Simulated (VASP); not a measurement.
Input of a VASP 6.6.1 run:

INCAR

```
ALGO = Normal
EDIFF = 1E-7
ENCUT = 520
GGA = PS
ISIF = 2
ISMEAR = 0
LASPH = T
LCHARG = F
LREAL = F
LWAVE = F
NBANDS = 15
NELM = 100
PREC = Accurate
SIGMA = 0.1
```

Contents of KPOINTS:

```
k-points
0
Gamma
  12 12 12
```

POSCAR

```
MgSn
1.0
    0.0000000000      3.0547850220      3.0547850220
    3.0547850220      0.0000000000      3.0547850220
    3.0547850220      3.0547850220      0.0000000000
Mg Sn
1 1
Direct
    0.0000000000      0.0000000000      0.0000000000
    0.5000000000      0.5000000000      0.5000000000
```

Potentials or basis: VASP PAW PBE potentials, release 64 (Mg, Sn_d).

Run with:

```console
$ cat potpaw_PBE.64/Mg/POTCAR potpaw_PBE.64/Sn_d/POTCAR > POTCAR
$ mpirun -np 1 vasp_std > vasp.out
```

Q: Predict the band gap on the k mesh.

A: None (metal or under the smearing width).

Q: Estimate the pressure.

A: -3.4 GPa.

Caveat: the PAW data sets were made with another functional, which shifts forces and pressure a little.

Run time: the PBEsol single point behind this (2 atoms in its input) took 39 s of wall time on one MPI rank of Intel Xeon Platinum 8488C (Sapphire Rapids). The host was shared, so the time is rough.
